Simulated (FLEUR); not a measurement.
LiF (Griceite): equation of state with LDA

LiF (Griceite):

```
F Li
1.0
     0.00000    2.01400    2.01400
     2.01400    0.00000    2.01400
     2.01400    2.01400    0.00000
F Li
1 1
Direct
  0.50000 0.50000 0.50000
  0.00000 0.00000 0.00000
```

```
Program             : FLEUR MaX-R8.1 (later development tree)
Task                : equation of state
Functional          : LDA
Potentials or basis : all-electron
Basis               : FLAPW
Kmax                : 4.21 1/bohr
k mesh              : 11 × 11 × 11
Occupations         : fermi-dirac, width 0.05 eV
Spin                : no spin polarisation
```

The equilibrium volume is 7.47 Å³/atom (rough: see the caveat) and the bulk modulus is 90 GPa (rough).

Energy against volume, from the lowest point:
```csv
volume (Å³/atom),energy (meV/atom)
7.679,0.00
7.842,3.18
8.169,14.08
8.496,29.61
8.659,38.91
```

Caveat: the minimum lies near or beyond the end of the volumes run.
